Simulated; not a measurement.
## TlI: levels and charges under dearer methods

A database entry relaxed whole under r2SCAN at zero pressure (Cmcm, No. 63):

```yaml
crystal:
  lattice:
    - [2.33317, -6.54275, 0.00000]
    - [2.33317, 6.54275, 0.00000]
    - [0.00000, 0.00000, 5.26246]
  atoms:
    - { symbol: Tl, position: [0.60879, 0.39121, 0.25000] }
    - { symbol: Tl, position: [0.39121, 0.60879, 0.75000] }
    - { symbol: I, position: [0.86425, 0.13575, 0.25000] }
    - { symbol: I, position: [0.13575, 0.86425, 0.75000] }
```

Its volume is 40.17 Å³ an atom, +3.9 % against the entry's 38.67, which is old or was flagged in a check.

Single points on this cell with plane-wave PAW DFT (r2SCAN 500 eV, hybrids 420 eV; fermi-dirac occupations of width 0.020 eV; no moments): r2SCAN on a 6×6×6 Γ-centred mesh; r2SCAN with spin-orbit coupling on a 6×6×4 Γ-centred mesh; HSE06 on a 6×6×4 Γ-centred mesh; PBE0 on a 6×6×4 Γ-centred mesh.

Problem. What does each level give for gap and charges?

Solution. The runs give:

```tsv
level	gap (eV), or kind	pressure (GPa)	Bader charge of Tl (e)	Bader charge of I (e)
r2SCAN	2.53	0.0	+0.60	-0.60
r2SCAN with spin-orbit coupling	2.00	-0.2	+0.57	-0.57
HSE06	its mesh misses the band edges	0.3	+0.62	-0.62
PBE0	its mesh misses the band edges	0.3	+0.62	-0.62
```

Under r2SCAN the gap is 2.53 eV, over mesh and band path. Spin-orbit coupling moves the r2SCAN gap by -0.53 eV.

Caveats: the relaxation kept the start's symmetry; hybrid pressures are good to a few tenths of a GPa; no dispersion correction, so weakly bound layers or chains stand too far apart and gaps read wide; pressure is positive in compression.

Cost: 5 timed runs behind this (inputs of 4 atoms) took 20 s to 4.3 min of wall time each (median 83 s), on 2 threads of AMD EPYC 9R45 (Zen 5). Launch command: `dft run input.yaml --threads 2 --pin off --max-ram 5632MiB --backend cpu --events-out ev --progress --plain --runs-dir out`. The hosts were shared with other jobs. The program was a development build.
